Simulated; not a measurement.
Crystal: EuCd2As2.

```
CELL_PARAMETERS angstrom
4.47037 0.00000 0.00000
-2.23518 3.87145 0.00000
0.00000 0.00000 7.27757
ATOMIC_POSITIONS crystal
Eu 0.00000 0.00000 0.00000
Cd 0.33333 0.66667 0.63476
Cd 0.66667 0.33333 0.36524
As 0.33333 0.66667 0.24426
As 0.66667 0.33333 0.75574
```

The cell is a database's computed one.

```yaml
Program: an electronic-structure code
Task: relaxation of cell and atoms
Functional: revPBE
Dispersion: D3(BJ)
Potentials_or_basis: built-in PAW
Cutoff: "420 eV (not typed: the program's choice for these potentials)"
k_mesh: 7 × 7 × 4
Occupations: fermi-dirac, width 0.05 eV
Spin: collinear spin, ferromagnetic start
Starting_moments: "[7.0, 0.0, 0.0, 0.0, 0.0] μB"
```

At the start: volume 25.19 Å³/atom.

Problem. How do energy, volume and symmetry change on relaxing?

Solution. It ends after 5 steps and the volume is 23.85 Å³/atom (-5.3 %); space group P-3m1 (No. 164, to 0.05 Å); moment 6.96 μB per cell.

Step by step:
```
step  energy change (eV)  largest force (eV/Å)  volume (Å³)
   1              0.0000                0.1665       125.95
   2             -0.0576                0.0795       116.91
   3             -0.0680                0.0240       119.53
   4             -0.0684                0.0040       119.25
   5             -0.0659                0.0044       119.25
```

Final structure:
```xyz
5
Lattice="4.4161 0.0000 0.0000 -2.2080 3.8244 0.0000 0.0000 0.0000 7.0607" Properties=species:S:1:pos:R:3 pbc="T T T"
Eu    0.0000    0.0000    0.0000
Cd    0.0000    2.5496    4.4867
Cd    2.2080    1.2748    2.5740
As    0.0000    2.5496    1.6703
As    2.2080    1.2748    5.3905
```

Caveat: the plane-wave basis is chosen anew once the cell has moved, so the energies of steps on either side of that aren't comparable; a cell with one magnetic atom can't hold antiferromagnetic order, which such compounds often take; without U or exact exchange the f levels are misplaced, which can shift volumes; the PAW data sets come from PBE, with cores solved anew for the run's functional, which leaves a small shift of forces and pressure.

Cost: the revPBE+D3(BJ) cell relaxation behind this (5 atoms in its input) took 59 s on 2 threads of Arm Neoverse V2, with a peak memory of 0.64 GiB. The command was `dft run input.yaml --threads 2 --pin off --max-ram 5120MiB --backend cpu --events-out ev --progress --plain --runs-dir out`. The host was shared, so the time is rough. The program was a development build.
